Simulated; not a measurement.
La3In: levels along high-symmetry lines

```
La In
1.0
     5.08540    0.00000    0.00000
     0.00000    5.08540    0.00000
     0.00000    0.00000    5.08540
La In
3 1
Direct
  0.00000 0.50000 0.50000
  0.50000 0.00000 0.50000
  0.50000 0.50000 0.00000
  0.00000 0.00000 0.00000
```

Atom numbers follow the list: La1, La2, La3, In4.

The cell is COD entry 1538828, as deposited and not checked against the literature; nothing was relaxed.

No spin–orbit coupling, which matters for the heavy atoms here.

Method: DFT, PBE, all-electron LAPW, scalar-relativistic.

Numerical set-up: a Γ-centred 7×7×7 k mesh, Fermi–Dirac smearing of 0.08 eV, basis error target 0.5 meV/atom, no spin polarisation.

Points in fractions of the reciprocal vectors of this cell: Γ (0, 0, 0), X (0, 0.5, 0), M (0.5, 0.5, 0), R (0.5, 0.5, 0.5). The path joins them by straight lines in the order Γ–X–M–Γ–R–X–R–M; legs that retrace an earlier one aren't tabulated. Energies are in eV from the Fermi level.

Question: Metal or insulator at this level of theory?

Answer: No gap opens: metallic or semimetallic.

Question: Tabulate bands 48 to 54, counted from the lowest band of the run, along the path.

Answer: 
| k (1/Å) | point | band 48 | band 49 | band 50 | band 51 | band 52 | band 53 | band 54 |
| --- | --- | --- | --- | --- | --- | --- | --- | --- |
| 0.00 | Γ | -0.87 | -0.87 | -0.83 | -0.83 | -0.83 | 0.81 | 0.81 |
| 0.15 |  | -1.01 | -0.80 | -0.78 | -0.78 | -0.72 | 0.70 | 0.76 |
| 0.31 |  | -1.49 | -0.70 | -0.70 | -0.70 | -0.30 | 0.73 | 0.75 |
| 0.46 |  | -1.49 | -0.70 | -0.70 | -0.59 | 0.26 | 0.97 | 0.97 |
| 0.62 | X | -1.21 | -0.71 | -0.71 | -0.53 | 0.61 | 1.03 | 1.11 |
| 0.77 |  | -1.10 | -0.83 | -0.83 | -0.42 | 0.54 | 0.92 | 1.03 |
| 0.93 |  | -1.08 | -1.07 | -0.79 | -0.10 | 0.30 | 0.61 | 1.03 |
| 1.08 |  | -1.30 | -1.27 | -0.36 | 0.08 | 0.34 | 0.41 | 1.03 |
| 1.24 | M | -1.35 | -1.35 | -0.01 | -0.01 | 0.24 | 0.65 | 1.04 |
| 1.45 |  | -1.25 | -1.23 | -0.65 | 0.25 | 0.28 | 0.33 | 0.66 |
| 1.67 |  | -1.28 | -1.11 | -0.96 | -0.30 | -0.05 | 0.22 | 1.08 |
| 1.89 |  | -0.96 | -0.86 | -0.86 | -0.71 | -0.62 | 0.50 | 0.63 |
| 2.11 | Γ | -0.87 | -0.87 | -0.83 | -0.83 | -0.83 | 0.81 | 0.81 |
| 2.38 |  | -1.08 | -0.84 | -0.84 | -0.58 | -0.58 | 0.22 | 0.97 |
| 2.64 |  | -1.15 | -0.72 | -0.72 | -0.01 | -0.01 | 0.60 | 1.01 |
| 2.91 |  | -0.76 | -0.76 | -0.39 | 0.09 | 0.09 | 0.98 | 0.98 |
| 3.18 | R | -1.09 | -1.09 | 0.27 | 0.27 | 0.27 | 1.23 | 1.40 |
| 3.40 |  | -1.15 | -0.69 | -0.09 | -0.06 | 0.12 | 1.07 | 1.11 |
| 3.62 |  | -1.46 | -0.67 | -0.19 | 0.10 | 0.18 | 0.60 | 0.66 |
| 3.83 |  | -1.18 | -1.03 | -0.55 | -0.26 | 0.55 | 0.69 | 0.92 |
| 4.05 | X | -1.21 | -0.71 | -0.71 | -0.53 | 0.61 | 1.03 | 1.11 |
| 4.93 | R | -1.09 | -1.09 | 0.27 | 0.27 | 0.27 | 1.23 | 1.40 |
| 5.08 |  | -1.09 | -0.96 | 0.02 | 0.14 | 0.14 | 1.15 | 1.23 |
| 5.24 |  | -1.16 | -0.60 | -0.56 | -0.01 | -0.01 | 0.95 | 1.09 |
| 5.39 |  | -1.28 | -1.13 | -0.10 | -0.03 | -0.03 | 0.75 | 1.03 |
| 5.54 | M | -1.35 | -1.35 | -0.01 | -0.01 | 0.24 | 0.65 | 1.04 |

Cost: the run behind this (4 atoms in its input) took 31 s of wall time on one thread (processor not recorded). The program was a development build.
